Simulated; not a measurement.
**Screening insulators for a gate stack**

Plane-wave DFT, PBE, scalar-relativistic PAW potentials, cutoff 420 eV, no spin-orbit coupling; no spin polarisation. Relaxed crystals; ε∞, Born charges and zone-centre modes by linear response, the static permittivity ε0 as ε∞ plus the sum over polar modes (harmonic, 0 K, means of the diagonal; stability checked at Γ only), gaps on the k mesh. A strong mode gives over 5 % of ε0 − ε∞.

| crystal | k mesh | gap (eV) | ε∞ | largest Born charge (e) | lowest strong polar mode (cm⁻¹) | ε0 |
| --- | --- | --- | --- | --- | --- | --- |
| SiO₂ (P3_121) | 6×6×4 | 5.68 | 2.43 | 3.40 | 350 | 4.6 |
| MgO (Fm-3m) | 10×10×10 | 4.46 | 3.24 | 2.00 | 365 | 11.2 |
| BN (F-43m) | 12×12×12 | 4.46 | 4.61 | 1.91 | 1026 | 7.0 |
| Si₂N₂O (Cmc2_1) | 6×6×6 | 4.91 | 3.38 | 3.34 | 353 | 6.3 |
| AlN (P6_3mc) | 12×12×6 | 4.03 | 4.55 | 2.58 | 594 | 8.8 |
| HfO₂ (Fm-3m) | 8×8×8 | 3.75 | 5.30 | 5.54 | 216 | 41.4 |

The lattice part ε0 − ε∞ is a sum over polar modes of terms that go as (mode charge)²/(Mω² V), with M the moving mass and V the cell volume. Mω² is the mode's spring constant, so weak springs, large Born charges and dense packing raise it. It is largest in HfO₂ (Fm-3m) (36.1), which also has the lowest strong polar mode.

Q: How thick may each film be at an equivalent oxide thickness of 1 nm, and which holds back direct tunnelling best?

A: A film of permittivity κ = ε0 and thickness t has the capacitance of SiO₂ (κ = 3.9) of thickness t × 3.9/κ, so t = κ/3.9 nm: SiO₂ (P3_121) 1.2 nm, MgO (Fm-3m) 2.9 nm, BN (F-43m) 1.8 nm, Si₂N₂O (Cmc2_1) 1.6 nm, AlN (P6_3mc) 2.3 nm, HfO₂ (Fm-3m) 10.6 nm. The tunnelling current falls as exp(−2t√(2m*Φ)/ħ), so at fixed capacitance the exponent goes as κ√(m*Φ). Band offsets and tunnelling masses weren't computed; with a barrier in proportion to the gap and equal masses the measure is κ√E_g: HfO₂ (Fm-3m) 80, MgO (Fm-3m) 24, AlN (P6_3mc) 18, BN (F-43m) 15, Si₂N₂O (Cmc2_1) 14, SiO₂ (P3_121) 11. By it HfO₂ (Fm-3m) leads, with the highest κ too. A real choice also needs offsets of over 1 eV to both bands of the channel, stability against it, and few traps; Kohn–Sham gaps are too small and ε∞ somewhat too large, and films are often amorphous or of another phase. Values over 25 (HfO₂ (Fm-3m)) rest on soft modes, whose harmonic frequency hangs on volume and functional, and can be off by tens of per cent or more; films over some 5 nm leak through traps and over the barrier rather than by direct tunnelling, and let the drain field fringe into a short channel. Cubic ZrO₂ and HfO₂ are high-temperature phases, unstable at the zone boundary at 0 K; the monoclinic phase has about half the permittivity.

Cost: about 29 core-minutes for the runs cited, on Intel Xeon 6975P-C (Granite Rapids), Intel Xeon Platinum 8488C (Sapphire Rapids), Intel Xeon Platinum 8259CL (Skylake/Cascade Lake) and other processors (shared hosts).